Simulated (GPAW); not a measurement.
Runs of GPAW 26.7.0 on TePb. It takes space group Fm-3m (No. 225, cubic). The conventional cell has a = 6.462 Å, b = 6.462 Å, c = 6.462 Å, α = 90.00°, β = 90.00°, γ = 90.00°. Around Pb (site symmetry m-3m) lie 6 Te at 3.23 Å. Te (site symmetry m-3m) is surrounded by 6 Pb at 3.23 Å. 

```csv
task,level,potentials or basis,spin,cell,k mesh,cutoff (eV),smearing,band path,band points,spin axis theta (degrees),spin axis phi (degrees),data set,mesh quality,pressure (GPa),relaxed volume (Å³/atom)
band structure,PBEsol,"PAW data sets generated in the run's folder for this functional, pw","SOC, no magnetisation",as given,5 × 5 × 5,600,fermi-dirac 0.05 eV,"GXWKGLUWLK,UX",80,0,0,-,not flagged,(b),-
relaxation of cell and atoms,PBEsol,"PAW data sets generated in the run's folder for this functional, pw",off,relaxed,7 × 7 × 7,600,fermi-dirac 0.05 eV,-,-,-,-,-,not flagged,0.0,(a)
relaxation of cell and atoms,PBEsol+D4,"PAW data sets generated in the run's folder for this functional, pw",off,relaxed,7 × 7 × 7,600,fermi-dirac 0.05 eV,-,-,-,-,-,not flagged,0.0,32.37
band structure,RPBE,"the program's PAW data sets (release 1.2.1) made for this functional, pw",off,as given,7 × 7 × 7,600,fermi-dirac 0.05 eV,"GXWKGLUWLK,UX",100,-,-,-,not flagged,3.4,-
band structure,r2SCAN,"GPAW PAW data sets (gpaw-data 1.2.1), pw","SOC, no magnetisation",as given,5 × 5 × 5,600,fermi-dirac 0.05 eV,"GXWKGLUWLK,UX",100,90,45,-,not flagged,1.3,-
relaxation of cell and atoms,PBE+D4,"GPAW PAW data sets (gpaw-data 1.2.1), pw",off,relaxed,7 × 7 × 7,600,fermi-dirac 0.05 eV,-,-,-,-,-,not flagged,-0.1,33.73
```

Q: Estimate the missing entries.

A: (a) 33.18; (b) -0.7.

Caveats: the real-space grid changes only in steps as the cell moves (some runs); spin-orbit coupling was added after a scalar SCF, so levels and gaps hold it while energy, forces, pressure and moments don't (some runs); the PAW data sets were made with another functional, which shifts forces and pressure a little (some runs).

Not every run made on this cell is shown here.

Wall-clock times with 2 atoms in the input: PBE+D4 cell relaxation, 17 s; PBEsol cell relaxation, 46 s; PBEsol band structure, 70 s; RPBE band structure, 93 s; PBEsol+D4 cell relaxation, 2.2 min; r2SCAN band structure, 4.6 min. They ran on one thread of Arm Neoverse V1 or Arm Neoverse V2. Each time covers all that its run computed. The hosts were shared with other jobs, which can slow a run.
